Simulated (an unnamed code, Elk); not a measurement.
**Band table of HfN**

```
Hf N
1.0
     0.00000    2.25900    2.25900
     2.25900    0.00000    2.25900
     2.25900    2.25900    0.00000
Hf N
1 1
Direct
  0.00000 0.00000 0.00000
  0.50000 0.50000 0.50000
```

Atoms are numbered in the order listed.

The geometry is COD entry 1539063, unchecked; take it as a test cell.

Spin polarisation is left out, and whether a magnetic state lies lower isn't shown here.

Spin–orbit coupling is left out, though it moves levels of the heavy atoms by tenths of an eV or more.

Computed with DFT, PBE, all-electron APW+lo, Dirac cores, scalar-relativistic bands in Elk 11.2.3 with local patches.

Sampling and basis: a Γ-centred 9×9×9 k mesh, Fermi–Dirac smearing of 0.0136 eV, R·Kmax = 8 on the mean sphere radius, lmax = 10, no spin polarisation; the unnamed code's LAPW agrees with Elk's plain run of this crystal in finding no gap (where the two part, Elk's levels and gaps are left out).

Path points, in fractions of the reciprocal vectors: Γ (0.000, 0.000, 0.000), X (0.500, 0.000, 0.500), U (0.625, 0.250, 0.625), K (0.375, 0.375, 0.750), L (0.500, 0.500, 0.500), W (0.500, 0.250, 0.750). Levels in eV from the Fermi level; bands 5 to 22, counted from the lowest band of the run. The gap is zero.

```
# k(1/Å) point b5 b6 b7 b8 b9 b10 b11 b12 b13 b14 b15 b16 b17 b18 b19 b20 b21 b22
0.000 Γ -17.54 -12.71 -12.71 -12.71 -12.68 -12.58 -12.58 -12.58 -2.94 -2.94 -2.94 -0.36 -0.36 -0.36 1.77 1.99 1.99 9.55
0.066 - -17.52 -12.71 -12.71 -12.71 -12.68 -12.58 -12.58 -12.58 -3.07 -2.97 -2.97 -0.39 -0.30 -0.30 1.81 2.00 2.11 9.61
0.132 - -17.47 -12.71 -12.71 -12.71 -12.68 -12.58 -12.58 -12.58 -3.40 -3.05 -3.05 -0.48 -0.13 -0.13 1.87 2.03 2.52 9.79
0.199 - -17.39 -12.71 -12.71 -12.71 -12.68 -12.58 -12.58 -12.58 -3.87 -3.16 -3.16 -0.63 0.12 0.12 1.94 2.07 3.11 10.08
0.265 - -17.28 -12.70 -12.70 -12.70 -12.67 -12.59 -12.58 -12.58 -4.38 -3.28 -3.28 -0.82 0.44 0.44 2.04 2.14 3.82 10.46
0.331 - -17.15 -12.70 -12.70 -12.69 -12.67 -12.59 -12.59 -12.59 -4.89 -3.41 -3.41 -1.04 0.81 0.81 2.15 2.23 4.58 10.94
0.397 - -17.00 -12.70 -12.70 -12.69 -12.67 -12.59 -12.59 -12.59 -5.37 -3.52 -3.52 -1.29 1.22 1.22 2.29 2.33 5.36 11.49
0.464 - -16.85 -12.69 -12.69 -12.67 -12.66 -12.60 -12.59 -12.59 -5.81 -3.62 -3.62 -1.54 1.66 1.66 2.45 2.45 6.12 12.11
0.530 - -16.71 -12.69 -12.69 -12.66 -12.66 -12.60 -12.60 -12.60 -6.18 -3.70 -3.70 -1.81 2.11 2.11 2.58 2.64 6.85 12.78
0.596 - -16.57 -12.68 -12.68 -12.65 -12.65 -12.61 -12.60 -12.60 -6.48 -3.76 -3.76 -2.07 2.57 2.57 2.72 2.85 7.51 13.50
0.662 - -16.46 -12.68 -12.68 -12.65 -12.63 -12.61 -12.61 -12.61 -6.70 -3.80 -3.80 -2.32 2.87 3.02 3.02 3.08 8.08 14.26
0.728 - -16.37 -12.67 -12.67 -12.64 -12.62 -12.62 -12.61 -12.61 -6.82 -3.82 -3.82 -2.56 3.03 3.32 3.47 3.47 8.55 15.04
0.795 - -16.32 -12.67 -12.67 -12.63 -12.62 -12.61 -12.61 -12.61 -6.85 -3.83 -3.83 -2.79 3.19 3.59 3.89 3.89 8.89 14.47
0.861 - -16.29 -12.67 -12.67 -12.63 -12.63 -12.62 -12.62 -12.61 -6.79 -3.82 -3.82 -3.00 3.35 3.86 4.27 4.27 9.11 13.42
0.927 - -16.29 -12.66 -12.66 -12.63 -12.62 -12.62 -12.62 -12.60 -6.66 -3.80 -3.80 -3.19 3.51 4.15 4.61 4.61 9.20 12.43
0.993 - -16.30 -12.66 -12.66 -12.64 -12.62 -12.62 -12.62 -12.60 -6.48 -3.78 -3.78 -3.35 3.66 4.44 4.90 4.90 9.16 11.54
1.060 - -16.34 -12.66 -12.66 -12.64 -12.62 -12.62 -12.61 -12.61 -6.25 -3.75 -3.75 -3.50 3.80 4.73 5.13 5.13 9.03 10.77
1.126 - -16.37 -12.66 -12.66 -12.64 -12.62 -12.62 -12.61 -12.61 -6.01 -3.72 -3.72 -3.62 3.92 5.01 5.31 5.31 8.82 10.13
1.192 - -16.41 -12.66 -12.66 -12.65 -12.62 -12.62 -12.62 -12.61 -5.79 -3.71 -3.69 -3.69 4.02 5.25 5.44 5.44 8.56 9.65
1.258 - -16.44 -12.66 -12.66 -12.65 -12.62 -12.62 -12.62 -12.60 -5.61 -3.78 -3.67 -3.67 4.09 5.45 5.52 5.52 8.31 9.32
1.324 - -16.46 -12.66 -12.66 -12.65 -12.62 -12.62 -12.62 -12.60 -5.48 -3.82 -3.65 -3.65 4.13 5.57 5.57 5.57 8.14 9.12
1.391 X -16.46 -12.66 -12.66 -12.65 -12.62 -12.62 -12.62 -12.60 -5.44 -3.83 -3.65 -3.65 4.15 5.58 5.58 5.62 8.08 9.05
1.452 - -16.45 -12.66 -12.66 -12.65 -12.62 -12.62 -12.62 -12.60 -5.44 -4.05 -3.68 -3.43 4.20 5.54 5.56 5.65 8.08 9.10
1.514 - -16.42 -12.66 -12.66 -12.65 -12.62 -12.62 -12.62 -12.60 -5.45 -4.35 -3.77 -3.14 4.36 5.41 5.51 5.74 8.08 9.25
1.575 - -16.38 -12.66 -12.66 -12.65 -12.62 -12.62 -12.61 -12.60 -5.47 -4.66 -3.91 -2.83 4.61 5.22 5.42 5.87 8.09 9.47
1.637 - -16.31 -12.66 -12.66 -12.65 -12.62 -12.62 -12.61 -12.60 -5.48 -4.99 -4.09 -2.49 4.94 4.99 5.29 6.01 8.13 9.75
1.698 - -16.23 -12.66 -12.65 -12.65 -12.63 -12.62 -12.60 -12.60 -5.50 -5.33 -4.29 -2.13 4.73 5.13 5.33 6.13 8.23 10.07
1.759 - -16.14 -12.67 -12.65 -12.65 -12.63 -12.62 -12.60 -12.60 -5.67 -5.52 -4.51 -1.73 4.46 4.95 5.77 6.18 8.41 10.41
1.821 - -16.04 -12.67 -12.65 -12.64 -12.63 -12.61 -12.60 -12.59 -6.01 -5.54 -4.73 -1.30 4.18 4.73 6.17 6.25 8.67 10.76
1.882 U -15.94 -12.67 -12.64 -12.64 -12.63 -12.61 -12.60 -12.58 -6.34 -5.55 -4.95 -0.83 3.89 4.49 6.08 6.74 8.99 11.12
1.948 - -15.90 -12.67 -12.64 -12.64 -12.63 -12.61 -12.60 -12.57 -6.44 -5.56 -5.03 -0.65 3.66 4.54 6.03 6.86 9.16 11.24
2.013 - -15.87 -12.67 -12.64 -12.63 -12.63 -12.61 -12.60 -12.57 -6.53 -5.56 -5.13 -0.39 3.28 4.70 5.99 6.89 9.44 11.34
2.079 - -15.83 -12.67 -12.64 -12.63 -12.63 -12.62 -12.60 -12.56 -6.61 -5.57 -5.23 -0.08 2.85 4.86 5.95 6.88 9.76 11.42
2.144 - -15.80 -12.67 -12.65 -12.63 -12.63 -12.62 -12.60 -12.56 -6.67 -5.57 -5.33 0.28 2.41 5.00 5.92 6.84 10.09 11.45
2.210 - -15.78 -12.66 -12.65 -12.63 -12.63 -12.62 -12.60 -12.55 -6.71 -5.57 -5.40 0.67 1.96 5.11 5.90 6.80 10.36 11.44
2.275 - -15.77 -12.66 -12.65 -12.63 -12.62 -12.62 -12.60 -12.55 -6.74 -5.57 -5.44 1.07 1.52 5.16 5.89 6.77 10.52 11.41
2.341 - -15.77 -12.66 -12.65 -12.63 -12.62 -12.62 -12.60 -12.55 -6.74 -5.57 -5.44 1.07 1.52 5.16 5.89 6.77 10.52 11.41
2.406 - -15.78 -12.66 -12.65 -12.63 -12.63 -12.62 -12.60 -12.55 -6.71 -5.57 -5.40 0.67 1.96 5.11 5.90 6.80 10.36 11.44
2.472 - -15.80 -12.67 -12.65 -12.63 -12.63 -12.62 -12.60 -12.56 -6.67 -5.57 -5.33 0.28 2.41 5.00 5.92 6.84 10.09 11.45
2.537 - -15.83 -12.67 -12.64 -12.63 -12.63 -12.62 -12.60 -12.56 -6.61 -5.57 -5.23 -0.08 2.85 4.86 5.95 6.88 9.76 11.42
2.603 - -15.87 -12.67 -12.64 -12.63 -12.63 -12.61 -12.60 -12.57 -6.53 -5.56 -5.13 -0.39 3.28 4.70 5.99 6.89 9.44 11.34
2.669 - -15.90 -12.67 -12.64 -12.64 -12.63 -12.61 -12.60 -12.57 -6.44 -5.56 -5.03 -0.65 3.66 4.54 6.03 6.86 9.16 11.24
2.734 K -15.94 -12.67 -12.64 -12.64 -12.63 -12.61 -12.60 -12.58 -6.34 -5.55 -4.95 -0.83 3.89 4.49 6.08 6.74 8.99 11.12
2.801 - -15.83 -12.67 -12.64 -12.63 -12.63 -12.61 -12.60 -12.56 -6.68 -5.57 -5.17 -0.29 3.58 4.21 5.92 7.28 9.39 11.52
2.868 - -15.72 -12.67 -12.64 -12.63 -12.63 -12.61 -12.60 -12.55 -7.00 -5.57 -5.37 0.30 3.28 3.92 5.72 7.79 9.81 11.91
2.935 - -15.64 -12.67 -12.64 -12.64 -12.62 -12.61 -12.60 -12.54 -7.26 -5.56 -5.55 0.90 2.98 3.61 5.49 8.25 10.20 11.58
3.002 - -15.57 -12.67 -12.64 -12.64 -12.62 -12.61 -12.60 -12.53 -7.48 -5.69 -5.54 1.51 2.69 3.29 5.24 8.62 10.41 10.94
3.069 - -15.53 -12.66 -12.64 -12.63 -12.62 -12.61 -12.60 -12.53 -7.63 -5.79 -5.50 2.11 2.41 2.97 4.99 8.88 9.84 11.05
3.136 - -15.53 -12.66 -12.65 -12.63 -12.62 -12.61 -12.60 -12.53 -7.72 -5.86 -5.44 2.14 2.64 2.65 4.74 8.98 9.08 11.35
3.203 - -15.56 -12.66 -12.65 -12.63 -12.62 -12.62 -12.60 -12.54 -7.73 -5.89 -5.36 1.87 2.33 3.09 4.50 8.35 8.93 11.67
3.270 - -15.63 -12.66 -12.65 -12.63 -12.62 -12.62 -12.59 -12.56 -7.66 -5.87 -5.26 1.62 2.02 3.36 4.28 7.70 8.73 12.02
3.337 - -15.73 -12.66 -12.65 -12.63 -12.63 -12.62 -12.59 -12.58 -7.52 -5.82 -5.14 1.39 1.72 3.43 4.07 7.15 8.40 12.46
3.404 - -15.86 -12.67 -12.64 -12.64 -12.63 -12.61 -12.60 -12.59 -7.31 -5.72 -5.00 1.16 1.43 3.33 3.79 6.71 7.96 13.02
3.472 - -16.02 -12.67 -12.64 -12.64 -12.64 -12.62 -12.61 -12.59 -7.04 -5.58 -4.83 0.95 1.16 3.16 3.41 6.32 7.44 13.73
3.539 - -16.20 -12.68 -12.65 -12.65 -12.64 -12.62 -12.61 -12.59 -6.71 -5.40 -4.65 0.75 0.91 2.90 3.02 5.94 6.86 13.75
3.606 - -16.39 -12.68 -12.66 -12.66 -12.65 -12.62 -12.60 -12.59 -6.34 -5.19 -4.45 0.56 0.68 2.44 2.81 5.51 6.25 13.27
3.673 - -16.59 -12.69 -12.68 -12.67 -12.66 -12.61 -12.60 -12.58 -5.94 -4.94 -4.24 0.39 0.47 1.95 2.63 5.05 5.62 12.70
3.740 - -16.78 -12.69 -12.69 -12.68 -12.66 -12.61 -12.59 -12.58 -5.50 -4.66 -4.02 0.23 0.28 1.49 2.46 4.54 4.98 12.10
3.807 - -16.96 -12.70 -12.70 -12.69 -12.67 -12.60 -12.59 -12.58 -5.04 -4.36 -3.79 0.09 0.11 1.07 2.32 4.02 4.36 11.51
3.874 - -17.12 -12.70 -12.70 -12.69 -12.67 -12.59 -12.59 -12.58 -4.58 -4.04 -3.57 -0.04 -0.03 0.69 2.19 3.50 3.76 10.97
3.941 - -17.26 -12.71 -12.70 -12.70 -12.67 -12.59 -12.58 -12.58 -4.12 -3.72 -3.37 -0.15 -0.14 0.36 2.09 3.00 3.20 10.49
4.008 - -17.38 -12.71 -12.71 -12.70 -12.68 -12.58 -12.58 -12.58 -3.68 -3.43 -3.19 -0.24 -0.23 0.08 2.00 2.56 2.72 10.09
4.075 - -17.47 -12.71 -12.71 -12.71 -12.68 -12.58 -12.58 -12.58 -3.31 -3.17 -3.06 -0.31 -0.30 -0.14 1.92 2.21 2.33 9.80
4.142 - -17.52 -12.71 -12.71 -12.71 -12.68 -12.58 -12.58 -12.58 -3.04 -3.00 -2.97 -0.35 -0.34 -0.30 1.82 2.03 2.08 9.62
4.209 Γ -17.54 -12.71 -12.71 -12.71 -12.68 -12.58 -12.58 -12.58 -2.94 -2.94 -2.94 -0.36 -0.36 -0.36 1.77 1.99 1.99 9.55
4.272 - -17.52 -12.71 -12.71 -12.71 -12.68 -12.58 -12.58 -12.58 -3.02 -2.98 -2.98 -0.33 -0.33 -0.33 1.82 2.04 2.04 9.61
4.336 - -17.47 -12.71 -12.71 -12.71 -12.68 -12.58 -12.58 -12.58 -3.24 -3.12 -3.12 -0.27 -0.26 -0.26 1.98 2.21 2.21 9.77
4.399 - -17.40 -12.71 -12.71 -12.71 -12.68 -12.58 -12.58 -12.58 -3.57 -3.31 -3.31 -0.19 -0.14 -0.14 2.22 2.47 2.47 10.04
4.463 - -17.29 -12.71 -12.70 -12.70 -12.67 -12.59 -12.59 -12.58 -3.95 -3.55 -3.55 -0.10 0.01 0.01 2.54 2.81 2.81 10.39
4.526 - -17.16 -12.71 -12.70 -12.70 -12.67 -12.59 -12.59 -12.58 -4.38 -3.81 -3.81 -0.01 0.19 0.19 2.90 3.20 3.20 10.83
4.589 - -17.01 -12.70 -12.69 -12.69 -12.67 -12.60 -12.60 -12.58 -4.83 -4.09 -4.09 0.09 0.40 0.40 3.29 3.64 3.64 11.32
4.653 - -16.83 -12.70 -12.68 -12.68 -12.66 -12.60 -12.60 -12.58 -5.28 -4.36 -4.36 0.20 0.64 0.64 3.69 4.12 4.12 11.84
4.716 - -16.64 -12.69 -12.68 -12.68 -12.66 -12.61 -12.61 -12.58 -5.73 -4.63 -4.63 0.34 0.91 0.91 4.08 4.61 4.61 12.36
4.780 - -16.45 -12.68 -12.67 -12.67 -12.65 -12.61 -12.61 -12.58 -6.18 -4.88 -4.88 0.50 1.19 1.19 4.45 5.12 5.12 12.80
4.843 - -16.24 -12.67 -12.66 -12.66 -12.64 -12.61 -12.61 -12.58 -6.61 -5.12 -5.12 0.69 1.50 1.50 4.79 5.63 5.63 13.07
4.906 - -16.04 -12.66 -12.65 -12.65 -12.63 -12.62 -12.62 -12.58 -7.02 -5.34 -5.34 0.92 1.83 1.83 5.07 6.14 6.14 13.11
4.970 - -15.83 -12.65 -12.65 -12.65 -12.62 -12.62 -12.61 -12.58 -7.40 -5.54 -5.54 1.17 2.16 2.16 5.27 6.64 6.64 12.97
5.033 - -15.64 -12.65 -12.65 -12.64 -12.62 -12.62 -12.59 -12.58 -7.76 -5.72 -5.72 1.46 2.49 2.49 5.39 7.13 7.13 12.74
5.097 - -15.47 -12.65 -12.65 -12.64 -12.62 -12.62 -12.58 -12.56 -8.08 -5.87 -5.87 1.78 2.81 2.81 5.39 7.58 7.58 12.53
5.160 - -15.32 -12.65 -12.65 -12.63 -12.61 -12.61 -12.58 -12.52 -8.36 -5.99 -5.99 2.12 3.10 3.10 5.29 8.00 8.00 12.37
5.223 - -15.19 -12.65 -12.65 -12.63 -12.61 -12.61 -12.58 -12.49 -8.59 -6.09 -6.09 2.48 3.35 3.35 5.09 8.37 8.37 12.28
5.287 - -15.10 -12.65 -12.65 -12.63 -12.61 -12.61 -12.58 -12.46 -8.77 -6.16 -6.16 2.83 3.55 3.55 4.84 8.68 8.68 12.24
5.350 - -15.04 -12.65 -12.65 -12.63 -12.60 -12.60 -12.58 -12.44 -8.88 -6.20 -6.20 3.13 3.68 3.68 4.58 8.89 8.89 12.22
5.413 L -15.02 -12.65 -12.65 -12.63 -12.60 -12.60 -12.58 -12.43 -8.91 -6.22 -6.22 3.27 3.72 3.72 4.46 8.96 8.96 12.22
5.479 - -15.03 -12.65 -12.65 -12.63 -12.60 -12.60 -12.58 -12.43 -8.89 -6.21 -6.21 3.25 3.53 3.72 4.67 8.94 8.94 12.07
5.545 - -15.06 -12.65 -12.65 -12.63 -12.60 -12.60 -12.58 -12.44 -8.82 -6.18 -6.18 3.19 3.19 3.74 5.06 8.89 8.89 11.82
5.610 - -15.11 -12.66 -12.65 -12.63 -12.61 -12.60 -12.58 -12.45 -8.70 -6.13 -6.12 2.84 3.07 3.78 5.48 8.81 8.82 11.56
5.676 - -15.17 -12.66 -12.65 -12.62 -12.61 -12.60 -12.59 -12.47 -8.54 -6.06 -6.05 2.52 2.89 3.86 5.87 8.68 8.77 11.32
5.741 - -15.25 -12.66 -12.65 -12.62 -12.61 -12.61 -12.59 -12.48 -8.35 -5.99 -5.97 2.23 2.68 3.98 6.18 8.50 8.80 11.11
5.807 - -15.33 -12.66 -12.65 -12.62 -12.61 -12.61 -12.60 -12.50 -8.12 -5.91 -5.87 1.97 2.44 4.13 6.37 8.28 8.96 10.94
5.872 - -15.42 -12.66 -12.65 -12.62 -12.61 -12.61 -12.60 -12.51 -7.87 -5.83 -5.76 1.76 2.19 4.30 6.42 8.02 9.27 10.81
5.938 - -15.51 -12.66 -12.65 -12.62 -12.62 -12.61 -12.61 -12.52 -7.61 -5.75 -5.66 1.58 1.96 4.49 6.35 7.72 9.70 10.70
6.003 - -15.60 -12.66 -12.65 -12.62 -12.62 -12.61 -12.60 -12.53 -7.34 -5.68 -5.57 1.43 1.74 4.70 6.23 7.42 10.20 10.63
6.069 - -15.68 -12.66 -12.65 -12.63 -12.62 -12.62 -12.60 -12.54 -7.06 -5.62 -5.49 1.33 1.55 4.91 6.07 7.12 10.58 10.73
6.135 - -15.75 -12.66 -12.65 -12.63 -12.62 -12.62 -12.60 -12.55 -6.80 -5.58 -5.45 1.25 1.39 5.12 5.92 6.83 10.55 11.27
6.200 - -15.81 -12.66 -12.65 -12.64 -12.62 -12.62 -12.60 -12.55 -6.56 -5.54 -5.43 1.20 1.28 5.31 5.79 6.59 10.53 11.77
6.266 - -15.85 -12.66 -12.65 -12.64 -12.62 -12.62 -12.60 -12.56 -6.35 -5.51 -5.45 1.16 1.20 5.46 5.68 6.40 10.52 12.19
6.331 - -15.88 -12.66 -12.65 -12.65 -12.62 -12.62 -12.60 -12.56 -6.20 -5.50 -5.47 1.15 1.16 5.56 5.62 6.28 10.52 12.48
6.397 W -15.89 -12.66 -12.65 -12.65 -12.62 -12.62 -12.60 -12.56 -6.14 -5.49 -5.49 1.14 1.14 5.59 5.60 6.24 10.52 12.59
6.460 - -15.90 -12.66 -12.65 -12.65 -12.62 -12.62 -12.60 -12.56 -6.10 -5.52 -5.45 0.61 1.68 5.56 5.60 6.27 10.40 12.15
6.523 - -15.94 -12.66 -12.65 -12.65 -12.63 -12.62 -12.60 -12.57 -5.97 -5.53 -5.39 0.08 2.22 5.47 5.60 6.34 10.09 11.71
6.586 - -16.00 -12.66 -12.65 -12.65 -12.63 -12.62 -12.60 -12.57 -5.77 -5.53 -5.31 -0.43 2.75 5.35 5.60 6.42 9.65 11.28
6.650 - -16.07 -12.66 -12.65 -12.65 -12.63 -12.62 -12.60 -12.58 -5.53 -5.50 -5.20 -0.93 3.27 5.22 5.59 6.47 9.17 10.87
6.713 - -16.15 -12.66 -12.66 -12.65 -12.63 -12.62 -12.60 -12.59 -5.51 -5.19 -5.08 -1.40 3.77 5.07 5.59 6.45 8.72 10.48
6.776 - -16.23 -12.66 -12.66 -12.65 -12.62 -12.62 -12.60 -12.60 -5.50 -4.92 -4.84 -1.85 4.24 4.92 5.59 6.34 8.38 10.12
6.839 - -16.31 -12.66 -12.66 -12.65 -12.62 -12.62 -12.61 -12.60 -5.48 -4.74 -4.49 -2.28 4.66 4.74 5.59 6.15 8.19 9.78
6.903 - -16.37 -12.66 -12.66 -12.65 -12.62 -12.62 -12.61 -12.60 -5.47 -4.53 -4.16 -2.68 4.54 5.03 5.59 5.93 8.11 9.49
6.966 - -16.42 -12.66 -12.66 -12.65 -12.62 -12.62 -12.62 -12.60 -5.45 -4.30 -3.89 -3.06 4.35 5.32 5.58 5.76 8.08 9.26
7.029 - -16.45 -12.66 -12.66 -12.65 -12.62 -12.62 -12.62 -12.60 -5.44 -4.04 -3.71 -3.40 4.20 5.52 5.58 5.65 8.08 9.10
7.092 X -16.46 -12.66 -12.66 -12.65 -12.62 -12.62 -12.62 -12.60 -5.44 -3.83 -3.65 -3.65 4.15 5.58 5.58 5.62 8.08 9.05
```

Wall-clock times with 2 atoms in the input: unnamed code, 14 s, on one thread of Arm Neoverse N1 (where recorded). The times give a sense of scale. Some hosts were shared, so the times are rough. The unnamed code was a development build.
